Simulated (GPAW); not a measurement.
HfB2:

```
CELL_PARAMETERS angstrom
3.14000 0.00000 0.00000
-1.57000 2.71932 0.00000
0.00000 0.00000 3.48000
ATOMIC_POSITIONS crystal
Hf 0.00000 0.00000 0.00000
B 0.66667 0.33333 0.50000
B 0.33333 0.66667 0.50000
```

```yaml
Program: GPAW 26.7.0
Task: relaxation of cell and atoms
Functional: PBEsol
Dispersion: D3(BJ)
Potentials_or_basis: PAW data sets generated in the run's folder for this functional
Cutoff: 800 eV
Basis: pw
k_mesh: 7 × 7 × 6
Occupations: fermi-dirac, width 0.05 eV
Spin: no spin polarisation
```

At the start: pressure -9.2 GPa; volume 9.90 Å³/atom.

Task: Where does the relaxation end?

Result: Over 7 steps the energy falls by 10.1 meV/atom and the volume is 9.56 Å³/atom (-3.5 %); space group P6/mmm (No. 191, to 0.05 Å).

The path:
```
step  energy change (eV)  largest force (eV/Å)  pressure (GPa)  volume (Å³)
   1              0.0000                0.0000           -9.15        29.71
   2             -0.0120                0.0000           -7.18        29.48
   3             -0.0297                0.0000            0.33        28.64
   4             -0.0298                0.0000            0.06        28.67
   5             -0.0301                0.0000           -0.25        28.70
   6             -0.0302                0.0000           -0.24        28.69
   7             -0.0302                0.0000           -0.08        28.68
```

Final structure:
```xyz
3
Lattice="3.1099 0.0000 0.0000 -1.5550 2.6933 0.0000 0.0000 0.0000 3.4236" Properties=species:S:1:pos:R:3 pbc="T T T"
Hf    0.0000    0.0000    0.0000
B     1.5550    0.8978    1.7118
B     0.0000    1.7955    1.7118
```

Caveat: the real-space grid changes only in steps as the cell moves; pairwise dispersion overbinds metals, which lowers pressure and volume.

Time and hardware: the PBEsol+D3(BJ) cell relaxation behind this (3 atoms in its input) needed 78 s of wall time on one thread of Intel Xeon at 2.6 GHz (Ice Lake). The host was shared with other jobs.
